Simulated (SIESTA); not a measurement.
# HfB in SIESTA: convergence with real-space mesh cutoff

Input of the first run (real-space mesh cutoff 100 Ry); the others differ in this setting and in those tied to it:

File run.py:

```python
from ase import Atoms
from ase.calculators.siesta import Siesta
from ase.units import Ry, GPa

atoms = Atoms(
    ['Hf', 'B'],
    cell=[
        [0.0, 2.31, 2.31],
        [2.31, 0.0, 2.31],
        [2.31, 2.31, 0.0],
    ],
    scaled_positions=[
        [0.496794, 0.511414, 0.508457],
        [-0.009645, -0.005392, -0.007183],
    ],
    pbc=True,
)

fdf = {
    'SCFMustConverge': False,
    'OccupationFunction': 'FD',
    'ElectronicTemperature': '0.05 eV',
    'MaxSCFIterations': '120',
    'SCF.Mixer.Method': 'Pulay',
    'SCF.Mixer.Weight': '0.25',
    'SCF.Mixer.History': '8',
    'SCF.DM.Tolerance': '5.0e-05',
    'SCF.H.Tolerance': '1.0e-03 eV',
    'WriteForces': 'true',
    'Charge.Mulliken': 'end',
    'PAO.Basis': ['Hf.1 5', 'n=5 0 2', '  3.241 0.000', 'n=6 0 2', '  8.098 0.000', 'n=5 1 2', '  3.929 0.000', 'n=6 1 1', '  8.098', 'n=5 2 2', '  7.811 0.000'],
}
calc = Siesta(
    label="HfB",
    command="siesta < PREFIX.fdf > PREFIX.out",
    pseudo_path="pseudos",
    pseudo_qualifier="",
    xc=('LDA', 'PW92'),
    basis_set="DZP",
    mesh_cutoff=100 * Ry,
    energy_shift=0.003 * Ry,
    kpts=[8, 8, 8],
    spin="non-polarized",
    fdf_arguments=fdf,
)
atoms.calc = calc

print(f"energy = {atoms.get_potential_energy():.6f} eV")
free = atoms.get_potential_energy(force_consistent=True)
print(f"free energy = {free:.6f} eV")
print("forces (eV/A):")
print(atoms.get_forces(apply_constraint=False).round(6))
print("stress (GPa, Voigt order, tension positive):", (atoms.get_stress() / GPa).round(4))
```

Potentials or basis: PseudoDojo 0.4 standard (LDA files), DZP (energy shift 0.003 Ry; two zetas on semicore shells).

The run is started by

```console
$ python run.py
```

The cell isn't the ideal one: atoms moved at random, drawn with an rms of 0.05 Å.

Hardware: 1 thread of Arm Neoverse V2, with other jobs on the host.

**Question.** The values tried are 100 Ry, 150 Ry, 200 Ry, 300 Ry, 400 Ry, 500 Ry, 700 Ry, 900 Ry, 1200 Ry, loosest first. From which on does the largest force stay within 0.005 eV/Å of the tightest run that finished?

**Answer.** From 200 Ry on.

```tsv
real-space mesh cutoff	energy less the tightest run, at zero smearing (meV/atom)	largest force (eV/Å)	SCF cycles	CPU time (s)	peak memory (GiB)
100 Ry	-0.14	1.177	10	24	0.16
150 Ry	0.01	1.159	10	25	0.17
200 Ry	0.01	1.165	10	28	0.18
300 Ry	0.01	1.166	10	35	0.2
400 Ry	-0.01	1.165	10	46	0.22
500 Ry	-0.01	1.165	10	46	0.22
700 Ry	0.00	1.165	10	79	0.32
900 Ry	0.00	1.165	10	86	0.34
1200 Ry	0.00	1.165	10	140	0.47
```

Against the tightest run, the energy stays within 1 meV/atom from 100 Ry on. Values are those asked for, which the program may round to a finer grid. The tightest run that finished is the yardstick and may itself not be fully converged.

Caveat, for the tightest run too: short orbitals over semicore shells can move pressures by several GPa; the basis of atomic orbitals isn't converged, which shifts pressures, moduli and gaps. Spin-orbit coupling is left out, which matters for the levels of Hf.
